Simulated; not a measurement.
How much do the gradients of Tl₂S depend on the method?

Cell: an entry of the Crystallography Open Database (COD; perhaps a calculated or model structure) whose atoms were relaxed with PBE, the cell held.

```
Tl S
1.0
     4.05000    0.00000    0.00000
    -2.02500    3.50740    0.00000
     0.00000    0.00000    6.06333
Tl S
2 1
Direct
  0.33333 0.66667 0.72121
  0.66667 0.33333 0.27879
  0.00000 0.00000 0.00000
```

Atoms are numbered from 1 in the order listed; like atoms form one site, named after its first atom.

First run. Method: Kohn–Sham DFT, PBE, plane waves and PAW, scalar-relativistic, 420 eV cutoff, Γ-centred 9×9×6 k-points, Fermi–Dirac smearing 0.05 eV.

```json
{"site": "Tl", "atom": "1", "V_zz (10²¹ V/m²)": "-9.85", "η": "0.00"}
{"site": "S", "atom": "3", "V_zz (10²¹ V/m²)": "-0.32", "η": "0.00"}
```

Second run. The same atoms and settings, except that the functional is r2SCAN and the cutoff is 500 eV.

(1) Given the first result, estimate the second.

## Answers

(1) 

```csv
site,atom,V_zz,η,change of V_zz
Tl,1,-10.89,0.00,-1.04
S,3,-0.60,0.00,-0.28
```

The largest change of V_zz is on Tl, from -9.85 to -10.89. In per cent, |V_zz| changes by +11 on Tl (all sites that start above 2).

With no gap above 0.1 eV, as in a metal, the gradients can converge slowly in k. Spin–orbit coupling is left out, which by the program's warning shifts gradients at and beside heavy atoms such as Tl by some per cent, and by up to a factor of two.

Timing: of two timed runs behind this (inputs of 3 atoms), the shorter took 18 s of wall time and the longer 20 s, on one thread of Arm Neoverse V1. Launch command: `dft run input.yaml --threads 1 --pin off --max-ram 3072MiB --backend cpu --events-out ev --progress --plain --runs-dir out`. The hosts were shared, so the times are rough. The program was a development build.
